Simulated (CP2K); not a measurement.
## TiS under changes of volume

One of the cells (14.870 Å³/atom); the others are scaled copies at fixed shape and fractional positions:

```
CELL_PARAMETERS angstrom
3.26717 0.00000 0.00000
-1.63359 2.82945 0.00000
0.00000 0.00000 3.21706
ATOMIC_POSITIONS crystal
Ti 0.66667 0.33333 0.00000
S 0.00000 0.00000 0.50000
```

The cell comes from a database or a generator and needn't be the stable form of this composition.

```yaml
Program: CP2K 2026.2
Functional: PBE
Potentials_or_basis: POTENTIAL_UZH Ti GTH-PBE-q12, S GTH-PBE-q6; TZVP-MOLOPT-PBE-GTH basis
Density_cutoff: 6123 eV
k_mesh: 9 × 9 × 8
Occupations: fermi-dirac, width 0.05 eV
Spin: no spin polarisation
```

```csv
volume (Å³/atom),energy over the lowest point (meV/atom),pressure (GPa)
13.978,31.73,11.2
14.275,14.65,7.3
14.572,4.30,3.9
14.870,0.00,0.8
15.167,1.14,-2.0
15.465,7.15,-4.4
15.762,?,?
```

Problem. What does the run at 15.762 Å³/atom give?

Solution. Energy over the lowest point 17.53 meV/atom; pressure -6.7 GPa.

Worked out: A Birch-Murnaghan fit of order 3 (a polynomial in V^(-2/3)) to the other rows has its minimum at 14.95 Å³/atom with B0 = V·E''(V) = 142 GPa and B' = 4.5 at fixed shape and positions, which overstates the stiffness. It gives 17.51 meV/atom at 15.762 Å³/atom, against the run's 17.53, and -dE/dV = -6.7 GPa, against -6.7.

Energies are extrapolated to zero smearing.

Caveats: the basis of atomic orbitals isn't converged, which shifts pressures, moduli and gaps.

Timing: 7 timed runs behind this (PBE single point; inputs of 2 atoms) took 49 to 71 s of wall time each (median 60 s), on one thread of Arm Neoverse V1. Launch command: `OMP_NUM_THREADS=1 cp2k.psmp -i tis_eos.inp -o tis_eos.out`. The hosts were shared with other jobs, which can slow a run.
